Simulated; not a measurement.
# CdS: LAPW beside PAW, part 1 of 2

Does the method matter for CdS? The same cell, functional and mesh are run with all-electron LAPW, PAW on the default files and datasets made for this crystal.

Computed with an electronic-structure code (DFT PBE, scalar-relativistic, unless a step's input says otherwise).

**Experimental background.**

From “Isotope dependence of band-gap energy”, 2008, arxiv:0807.2152, for a bulk crystal of CdS: band gap 2.5809 ± 0.0002 eV.

How close the calculation comes is told below.

## 1. The structure to begin with

The structure is hexagonal, space group P6_3mc (No. 186). Conventional cell: a = 4.135 Å, b = 4.135 Å, c = 6.749 Å, α = 90.00°, β = 90.00°, γ = 120.00°. Cd (site symmetry 3m) has 4 S at 2.51 to 2.60 Å as nearest neighbours. S (site symmetry 3m) is surrounded by 4 Cd at 2.51 to 2.60 Å.

Coordinates:

```
Cd S
1.0
     4.13480    0.00000    0.00000
    -2.06740    3.58084    0.00000
     0.00000    0.00000    6.74900
Cd S
2 2
Cartesian
  0.0000 2.3872 0.0000
  2.0674 1.1936 3.3745
  0.0000 2.3872 2.5984
  2.0674 1.1936 5.9729
```

Structure: COD 9008862, as refined from experiment and not relaxed.

Atoms are numbered in the order of the input: Cd1, Cd2, S3, S4.

## 2. All-electron LAPW

input.yaml reads:

```yaml
crystal:
  lattice:
    - [4.1347992034, 0.0, 0.0]
    - [-2.0673996017, 3.5808411497, 0.0]
    - [0.0, 0.0, 6.749]
  atoms:
    - { symbol: Cd, position: [0.3333333333, 0.6666666667, 0.0] }
    - { symbol: Cd, position: [0.6666666667, 0.3333333333, 0.5] }
    - { symbol: S, position: [0.3333333333, 0.6666666667, 0.385] }
    - { symbol: S, position: [0.6666666667, 0.3333333333, 0.885] }
kpoints:
  mp_grid: { grid: [8, 8, 4] }
  band_path:
    path:
      - [0.0, 0.0, 0.0]
      - [0.5, 0.0, 0.0]
      - [0.3333333333, 0.3333333333, 0.0]
      - [0.0, 0.0, 0.0]
      - [0.0, 0.0, 0.5]
      - [0.5, 0.0, 0.5]
      - [0.3333333333, 0.3333333333, 0.5]
      - [0.0, 0.0, 0.5]
      - [0.5, 0.0, 0.5]
    npoints: 8
scf:
  occupations: { method: fermi_dirac, width: 0.02 }
hamiltonian:
  xc: pbe
  pseudopotentials: { kind: all_electron, lapw: { basis_error: 0.001 } }
output:
  forces: true
  stress: true
  eigenvalues: true
  fatbands: true
  populations: true
  dos: { projected: true, de: 0.2, e_range: [-14, 8] }
```

What it wrote:

```text
Cd: projections on atomic orbitals take those of the free atom 1s2 2s2 2p6 3s2 3p6 3d10 4s2 4p6 4d10 5s2, of charge +0.00 (hamiltonian.pseudopotentials.projection_atoms)
S: projections on atomic orbitals take those of the free atom 1s2 2s2 2p6 3s2 3p4, of charge +0.00 (hamiltonian.pseudopotentials.projection_atoms)
LAPW: plane waves up to 8.100 Å⁻¹, error target 1.0e-3 eV per atom; small_component_spin mean_spin; S in spheres of 1.089 Å, 14 of its electrons in bands, Dirac shells []; Cd in spheres of 1.421 Å, 20 of its electrons in bands, Dirac shells []
Engine: dft
Pseudopotentials: kind: all_electron
Pseudopotential: Cd, LAPW, valence charge 20, Koelling and Harmon's equation, gaussian nucleus
Pseudopotential: S, LAPW, valence charge 14, Koelling and Harmon's equation, gaussian nucleus
Functional definition: PBE
  parameter kappa = 0.804
  parameter beta = 0.06672455060314922
  exchange = pbe_x(kappa = kappa, mu = beta*pi^2/3)
  correlation = pbe_c(beta = beta)
Crystal: 4 atoms, lattice volume = 99.926 Å³
Basis set: ecut = 249.95751960225974 eV, 917 PW (Γ), exchange–correlation at level 2
Bands: 41, of which v1, the nominal top of the filled ones, is band 34 counted from 1 (33 counted from 0)
Symmetry: 12 space group operations
Space group: P63mc (ITA 186), of the structure as read, at distance tolerance 4.6e-5 Å
k-points: 30 of 256 (time reversal used)
Non-local potential: Cd, projectors of the file, none
Non-local potential: S, projectors of the file, none
Initial density: superposition of atomic densities (chi_scale 0.1, normalization cell, long waves kept (reshape's long-wave potential 0.00 eV rms))
Initial wavefunctions: plane waves of lowest kinetic energy (no species holds an atomic orbital)
Functional: x = pbe(κ = 0.804, μ = 0.2195149727645171), c = pbe(β = 0.06672455060314922)
iter 1 solved again at ethr=4.34e-3 eV; its pass at ethr=1.00e-1 eV (dr2=2.95e0 eV) is discarded
SCF iter   1: F=—  HF=-326199.905206 eV  |F-HF|=—  |Δ(HF+E_count)|=         —  Δρ=3.81e-2  dr2=2.95e0  ethr=4.34e-3  ⟨swp⟩=2.0  Hψ=8389  notcnv=0
preconditioner: auto → Resta (q_TF=auto, 2.559 Å⁻¹)  ε∞=4.7  [insulator: Δε(μ)=1.786 eV  Ē_g=11.600 eV  σ=0.020 eV  W_gap=1.00  n_scr=34 (ndim 8)  ℏωp=22.3 eV  f_vac=0.139  D(μ)=0.00/eV (n_scr^D=0)  ε∞_Penn≈4.7]
SCF iter   2: F=—  HF=-326198.904188 eV  |F-HF|=—  |Δ(HF+E_count)|=    1.00e0  Δρ=1.57e-2  dr2=4.64e-1  ethr=4.34e-3  ⟨swp⟩=3.0  Hψ=3681  notcnv=0
SCF iter   3: F=—  HF=-326198.820814 eV  |F-HF|=—  |Δ(HF+E_count)|=   8.34e-2  Δρ=8.04e-3  dr2=1.16e-1  ethr=6.83e-4  ⟨swp⟩=2.0  Hψ=3598  notcnv=0
iter 4 solved again at ethr=1.21e-5 eV; its pass at ethr=1.71e-4 eV (dr2=8.22e-3 eV) is discarded
SCF iter   4: F=—  HF=-326198.812607 eV  |F-HF|=—  |Δ(HF+E_count)|=         —  Δρ=2.51e-3  dr2=8.18e-3  ethr=1.21e-5  ⟨swp⟩=2.0  Hψ=6231  notcnv=0
the basis was enlarged: its passes take 3.5 MiB over the memory plan, 1 of 1 planned eigensolver slots
SCF iter   5: F=—  HF=-326198.812214 eV  |F-HF|=—  |Δ(HF+E_count)|=   3.93e-4  Δρ=7.87e-4  dr2=6.66e-4  ethr=1.20e-5  ⟨swp⟩=2.2  Hψ=3619  notcnv=0
SCF iter   6: F=—  HF=-326198.813514 eV  |F-HF|=—  |Δ(HF+E_count)|=   1.30e-3  Δρ=2.65e-4  dr2=1.10e-4  ethr=9.79e-7  ⟨swp⟩=3.0  Hψ=3766  notcnv=0
SCF iter   7: F=—  HF=-326198.813837 eV  |F-HF|=—  |Δ(HF+E_count)|=   3.23e-4  Δρ=6.07e-5  dr2=7.35e-6  ethr=1.62e-7  ⟨swp⟩=3.0  Hψ=3878  notcnv=0
SCF iter   8: F=—  HF=-326198.813862 eV  |F-HF|=—  |Δ(HF+E_count)|=   2.46e-5  Δρ=2.00e-5  dr2=7.82e-7  ethr=1.08e-8  ⟨swp⟩=3.0  Hψ=3776  notcnv=0
SCF iter   9: F=-326198.813863 eV  HF=-326198.813863 eV  |F-HF|=3.79e-8  |Δ(HF+E_count)|=   1.02e-6  Δρ=3.87e-6  dr2=2.01e-8  ethr=1.15e-9  ⟨swp⟩=3.0  Hψ=3752  notcnv=0
SCF 1 converged in 9 iterations: F = -326198.813863 eV  dr2 = 2.01e-8
NSCF: frozen V_eff on 65 k-points
SCF converged after 9 iterations
Free energy (F): -326198.813863 eV
Harris-Foulkes:  -326198.813863 eV  (|F-HF|=3.79e-8)
Internal energy: -326198.813863 eV  (E = F + TS)
E sigma→0 (E₀):  -326198.813863 eV
Fermi energy:    8.257392 eV
--- Per-component energies (eV) ---
  E_band       = -3460.592837
  E_kinetic    = 340778.367792
  E_xc         = -9816.552984
  E_electrostatic = -657160.628671  (all electrons and nuclei)
  E_smearing   = -0.000000  (= −TS)
  E_closure    = 0.000000  (closes the sum)
  E_atoms      = -326186.558096  (free atoms, spherical and without spin; not in F)
  Σ components = -326198.813863   (vs F -326198.813863, Δ=0.00e0)
  Basis errors (estimates in eV, not in F): energy 4.4e-4 per atom: plane waves 4.1e-4 (2.4e-4 summed), levels above the bands 6.6e-137, relativity 5.5e-8, radial functions 3.7e-5, core shells 2.6e-7; eigenvalues (radial functions only) 9.2e-7; not estimated: angular momenta, meshes, grids; target (lapw.basis_error) 1.0e-3; muffin-tin radii S 1.089 Å, Cd 1.421 Å
--- Forces (eV/Å), atoms counted from 1 ---
  atom   1  Cd    -0.00000000    -0.00000000     0.26101000
  atom   2  Cd     0.00000000     0.00000000     0.26101000
  atom   3  S     -0.00000000     0.00000000    -0.26103594
  atom   4  S      0.00000000     0.00000000    -0.26103594
  max |Σ_I F_I| component: 5.19e-5 eV/Å
--- Stress (GPa, compression-positive) ---
        3.308655      -0.000000      -0.000000
       -0.000000       3.308655      -0.000000
       -0.000000      -0.000000       1.062156
  P = ⅓ Tr σ = 2.5598 GPa (25.598 kbar)
--- Band table (eV; the first three rows and the last of 30) ---
  k-point 0: bands = ["-196.8065", "-196.8065", "-141.5832", "-141.5832", "-141.5832", "-141.5832", "-141.5751", "-141.5751", "-93.6496", "-93.6496", "-54.7225", "-54.7219", "-54.7196", "-54.7196", "-54.7195", "-54.7195", "-4.6901", "-4.2777", "-0.0604", "-0.0604", "0.0087", "0.0087", "0.0106", "0.3810", "0.3810", "0.4713", "0.4713", "0.8196", "3.4259", "6.9410", "6.9410", "7.5966", "7.6364", "7.6364", "8.8629", "10.3633", "14.1166", "14.1166", "14.3789", "15.1561", "15.1561"]
  k-point 1: bands = ["-196.8065", "-196.8065", "-141.5832", "-141.5832", "-141.5832", "-141.5832", "-141.5751", "-141.5751", "-93.6496", "-93.6496", "-54.7224", "-54.7220", "-54.7196", "-54.7196", "-54.7195", "-54.7195", "-4.6283", "-4.3358", "-0.0532", "-0.0532", "-0.0043", "-0.0043", "0.0561", "0.3967", "0.3967", "0.4606", "0.4606", "0.5722", "4.0076", "6.6336", "7.0377", "7.0377", "7.5290", "7.5290", "9.7271", "10.4470", "13.8805", "14.1794", "14.1794", "14.6690", "14.8848"]
  k-point 2: bands = ["-196.8065", "-196.8065", "-141.5832", "-141.5832", "-141.5832", "-141.5832", "-141.5751", "-141.5751", "-93.6496", "-93.6496", "-54.7222", "-54.7222", "-54.7196", "-54.7196", "-54.7196", "-54.7196", "-4.4803", "-4.4803", "-0.0316", "-0.0316", "-0.0316", "-0.0316", "0.2320", "0.2320", "0.4311", "0.4311", "0.4311", "0.4311", "5.2492", "5.2492", "7.2780", "7.2780", "7.2780", "7.2780", "10.4586", "10.4586", "13.7494", "13.7494", "14.4406", "14.4406", "14.4406"]
  k-point 29: bands = ["-196.8065", "-196.8065", "-141.5832", "-141.5832", "-141.5832", "-141.5832", "-141.5751", "-141.5751", "-93.6496", "-93.6496", "-54.7221", "-54.7221", "-54.7200", "-54.7200", "-54.7198", "-54.7198", "-4.1641", "-4.1641", "0.1557", "0.1557", "0.1681", "0.1681", "0.3652", "0.3652", "0.4142", "0.4142", "0.9396", "0.9396", "3.6116", "3.6116", "5.3063", "5.3063", "6.5558", "6.5558", "11.9502", "11.9502", "13.6610", "13.6610", "14.2364", "14.2364", "16.5366"]
--- Löwdin populations: 4 sites ---
  site symbol       q [e]
     0     Cd     46.7188
     1     Cd     46.7188
     2      S     17.0946
     3      S     17.0946
  spilling = 0.002915 (of n_electrons = 128.000000)
```

It took 35 s on 1 thread, shared host.

Result: pressure 2.56 GPa; gap 1.23 eV, direct at Γ; largest force 0.261 eV/Å.

At the corners of the path (eV, zero at the valence-band top):

```tsv
point	band 31	band 32	band 33	band 34	band 35	band 36	band 37
Γ	-0.70	-0.04	0.00	0.00	1.23	2.73	6.48
M	-2.54	-1.85	-1.21	-0.83	3.72	3.87	5.12
K	-3.08	-1.76	-1.76	-1.74	4.81	5.10	5.10
Γ	-0.70	-0.04	0.00	0.00	1.23	2.73	6.48
A	-0.36	-0.36	-0.36	-0.36	2.82	2.82	6.11
L	-1.37	-1.37	-1.27	-1.27	3.52	3.52	5.30
H	-2.46	-2.46	-1.06	-1.06	4.40	4.40	6.19
A	-0.36	-0.36	-0.36	-0.36	2.82	2.82	6.11
L	-1.37	-1.37	-1.27	-1.27	3.52	3.52	5.30
```

States per cell in windows of 1 eV (zero at the valence-band top; grid of 0.20 eV, so sharp peaks spill over the borders):

```tsv
from	to	total	Cd 4d	S 3p	Cd 5s
-10	-9	0.00	0.00	0.00	0.00
-9	-8	0.00	0.00	0.00	0.00
-8	-7	16.94	16.23	0.62	0.05
-7	-6	3.06	2.75	0.05	0.05
-6	-5	0.00	0.00	0.00	0.00
-5	-4	0.12	0.00	0.08	0.04
-4	-3	2.96	0.14	1.89	0.80
-3	-2	1.77	0.10	1.41	0.15
-2	-1	4.23	0.23	3.74	0.07
-1	0	2.91	0.19	2.61	0.01
0	1	0.01	0.00	0.01	0.00
1	2	0.01	0.00	0.00	0.01
2	3	0.20	0.00	0.05	0.11
3	4	1.65	0.00	0.34	0.80
4	5	2.09	0.00	0.46	0.85
5	6	2.96	0.01	0.27	0.33
```

## 3. PAW on the default files

Edit input.yaml of step 2 so:

```diff
@@ -28,3 +28,3 @@
   xc: pbe
-  pseudopotentials: { kind: all_electron, lapw: { basis_error: 0.001 } }
+  pseudopotentials: { kind: paw }
 output:
@@ -33,4 +33,5 @@
   eigenvalues: true
-  fatbands: true
+  efg: { contact_densities: true }
   populations: true
+  bader: true
   dos: { projected: true, de: 0.2, e_range: [-14, 8] }
```

What it wrote:

```text
Cd: output.efg is read without spin–orbit coupling, which moves field gradients at and beside such atoms by some per cent and up to a factor of two; PAW files take it under magnetization.noncollinear and magnetization.spin_orbit
[... 1 set-up line as earlier in the session ...]
Pseudopotentials: kind: paw
Pseudopotential: Cd, paw, valence charge 20, recommended cutoff 420 eV (normal)
Pseudopotential: S, paw, valence charge 6, recommended cutoff 420 eV (normal)
[... 5 set-up lines as earlier in the session ...]
Crystal: 4 atoms, lattice volume = 99.926 Å³
Basis set: ecut = 420 eV, 1967 PW (Γ), exchange–correlation on 60×60×96 points (8 copies of the dense FFT grid, shifted against one another)
Bands: 32, of which v1, the nominal top of the filled ones, is band 26 counted from 1 (25 counted from 0)
[... 2 set-up lines as earlier in the session ...]
k-points: 30 of 256 (time reversal used)
Non-local potential: Cd, projectors of the file, l = 0: 3, l = 1: 2, l = 2: 2, l = 3: 1
Non-local potential: S, projectors of the file, l = 0: 2, l = 1: 2, l = 2: 2
PAW form: soft (Blöchl's): semilocal exchange-correlation on the pseudo side does not see the compensation charge
PAW one-centre angular grid: Cd, 590 points (default); XC on 64 Gauss nodes
PAW one-centre angular grid: S, 110 points (default); XC on 64 Gauss nodes
Initial density: superposition of atomic densities (neutral atoms: chi_scale 0, normalization atom), corrected by the library's trained network
Initial wavefunctions: pseudopotential atomic-orbital guess
[... 1 set-up line as earlier in the session ...]
SCF iter   1: F=—  HF=-18315.612826 eV  |F-HF|=—  |Δ(HF+E_count)|=         —  Δρ=6.18e-4  dr2=4.35e-4  ethr=1.77e-3  ⟨swp⟩=6.4  Hψ=3991  notcnv=0
preconditioner: auto → Resta (q_TF=auto, 2.447 Å⁻¹)  ε∞=4.7  [insulator: Δε(μ)=1.220 eV  Ē_g=11.651 eV  σ=0.020 eV  W_gap=1.00  n_scr=22 (ndim 8)  ℏωp=22.3 eV  f_vac=0.129  D(μ)=0.00/eV (n_scr^D=0)  ε∞_Penn≈4.7]
SCF iter   2: F=—  HF=-18315.614380 eV  |F-HF|=—  |Δ(HF+E_count)|=   1.55e-3  Δρ=3.10e-4  dr2=1.11e-4  ethr=8.36e-7  ⟨swp⟩=2.8  Hψ=2064  notcnv=0  defer=10
SCF iter   3: F=—  HF=-18315.614441 eV  |F-HF|=—  |Δ(HF+E_count)|=   6.15e-5  Δρ=1.10e-4  dr2=9.44e-6  ethr=2.13e-7  ⟨swp⟩=2.0  Hψ=1447  notcnv=0  defer=10
SCF iter   4: F=—  HF=-18315.614390 eV  |F-HF|=—  |Δ(HF+E_count)|=   5.14e-5  Δρ=4.51e-5  dr2=1.75e-6  ethr=1.81e-8  ⟨swp⟩=2.0  Hψ=1448  notcnv=0  defer=10
SCF iter   5: F=—  HF=-18315.614393 eV  |F-HF|=—  |Δ(HF+E_count)|=   3.37e-6  Δρ=9.59e-6  dr2=1.13e-7  ethr=3.37e-9  ⟨swp⟩=2.0  Hψ=1448  notcnv=0  defer=10
SCF iter   6: F=-18315.614393 eV  HF=-18315.614393 eV  |F-HF|=8.21e-9  |Δ(HF+E_count)|=   1.39e-7  Δρ=3.37e-6  dr2=1.61e-8  ethr=1.92e-10  ⟨swp⟩=7.0  Hψ=3984  notcnv=0
SCF 1 converged in 6 iterations: F = -18315.614393 eV  dr2 = 1.61e-8
NSCF: frozen V_eff on 65 k-points
SCF converged after 6 iterations
Free energy (F): -18315.614393 eV
Harris-Foulkes:  -18315.614393 eV  (|F-HF|=8.21e-9)
Internal energy: -18315.614393 eV  (E = F + TS)
E sigma→0 (E₀):  -18315.614393 eV
Fermi energy:    7.425448 eV
--- Per-component energies (eV) ---
  E_band       = -1017.512819
  E_kinetic    = 1223.828667
  E_local      = -8056.980311  (includes V_loc(G=0)·N_el)
  E_nonlocal   = 124.339238
  E_hartree    = 3700.104573
  E_xc         = -547.849237
  E_vxc        = -618.306271  (∫ρ·V_xc dr)
  E_paw        = -9367.598991  (= ΣΔE_a)
  E_vpaw       = -1090.611024  (= ΣTr[D̂ρ^β])
  E_aug_tail   = 0.000031  (compensation charges beyond the density's cutoff)
  E_ewald      = -5391.458364
  E_smearing   = -0.000000  (= −TS)
  E_closure    = -0.000000  (closes the sum)
  Σ components = -18315.614393   (vs F -18315.614393, Δ=0.00e0)
--- Forces (eV/Å), atoms counted from 1 ---
  atom   1  Cd     0.00000000     0.00000000     0.26023267
  atom   2  Cd     0.00000000    -0.00000000     0.26023267
  atom   3  S      0.00000000     0.00000000    -0.26023604
  atom   4  S      0.00000000    -0.00000000    -0.26023604
  max |Σ_I F_I| component: 6.75e-6 eV/Å
--- Stress (GPa, compression-positive) ---
        3.271211      -0.000000      -0.000000
        0.000000       3.271211       0.000000
       -0.000000       0.000000       1.034976
  P = ⅓ Tr σ = 2.5258 GPa (25.258 kbar)
--- PAW observables at the nuclei: V_zz in 10²¹ V/m², potentials from the cell's mean, atoms counted from 1 ---
  atom   1  Cd V_zz =    +3.221271   η = 0.0000   by run symmetry: allowed
            electrostatic potential = -7704.069559 V   contact ρ = 1035901.778513 e/Å³
  atom   2  Cd V_zz =    +3.221271   η = 0.0000   by run symmetry: allowed
            electrostatic potential = -7704.069559 V   contact ρ = 1035901.778513 e/Å³
  atom   3  S  V_zz =    -0.714910   η = 0.0000   by run symmetry: allowed
            electrostatic potential = -1633.557198 V   contact ρ = 19766.434691 e/Å³
  atom   4  S  V_zz =    -0.714910   η = 0.0000   by run symmetry: allowed
            electrostatic potential = -1633.557198 V   contact ρ = 19766.434691 e/Å³
--- Band table (eV; the first three rows and the last of 30) ---
  k-point 0: bands = ["-94.4730", "-94.4730", "-55.5478", "-55.5472", "-55.5450", "-55.5450", "-55.5448", "-55.5448", "-5.5227", "-5.1104", "-0.8906", "-0.8906", "-0.8213", "-0.8213", "-0.8194", "-0.4484", "-0.4484", "-0.3581", "-0.3581", "-0.0099", "2.5929", "6.1088", "6.1088", "6.7650", "6.8045", "6.8045", "8.0308", "9.5306", "13.2805", "13.2805", "13.5427", "14.3204"]
  k-point 1: bands = ["-94.4730", "-94.4730", "-55.5477", "-55.5473", "-55.5449", "-55.5449", "-55.5448", "-55.5448", "-5.4610", "-5.1686", "-0.8833", "-0.8833", "-0.8344", "-0.8344", "-0.7738", "-0.4326", "-0.4326", "-0.3687", "-0.3687", "-0.2576", "3.1749", "5.8016", "6.2055", "6.2055", "6.6971", "6.6971", "8.8950", "9.6143", "13.0453", "13.3436", "13.3436", "13.8359"]
  k-point 2: bands = ["-94.4730", "-94.4730", "-55.5475", "-55.5475", "-55.5449", "-55.5449", "-55.5449", "-55.5449", "-5.3130", "-5.3130", "-0.8616", "-0.8616", "-0.8616", "-0.8616", "-0.5979", "-0.5979", "-0.3982", "-0.3982", "-0.3982", "-0.3982", "4.4169", "4.4169", "6.4460", "6.4460", "6.4460", "6.4460", "9.6261", "9.6261", "12.9155", "12.9155", "13.6051", "13.6051"]
  k-point 29: bands = ["-94.4729", "-94.4729", "-55.5475", "-55.5475", "-55.5453", "-55.5453", "-55.5452", "-55.5452", "-4.9969", "-4.9969", "-0.6742", "-0.6742", "-0.6617", "-0.6617", "-0.4643", "-0.4643", "-0.4152", "-0.4152", "0.1102", "0.1102", "2.7788", "2.7788", "4.4735", "4.4735", "5.7234", "5.7234", "11.1171", "11.1171", "12.8278", "12.8278", "13.4030", "13.4030"]
--- Löwdin populations: 4 sites ---
  site symbol       q [e]
     0     Cd     18.7259
     1     Cd     18.7259
     2      S      7.0816
     3      S      7.0816
  spilling = 0.007401 (of n_electrons = 52.000000)
--- Bader charges: 4 sites ---
  site symbol  charge [e]  shift [e]
     0     Cd      0.8581     0.0036
     1     Cd      0.8581     0.0036
     2      S     -0.8581     0.0036
     3      S     -0.8581     0.0036
  estimated error of the sums over rays = 3.1e-4 e
```

Wall time 33 s (1 thread, shared host).

Read from it: pressure 2.53 GPa; gap 1.23 eV, direct at Γ; largest force 0.260 eV/Å; Vzz Cd1 3.22 (η = 0.00), S3 -0.71 (η = 0.00) (10²¹ V/m²).

```tsv
atom	Bader charge (e)	basin volume (Å³)
Cd1	+0.86	21.11
S3	-0.86	28.86
```

(Continued in part 2 of 2.)
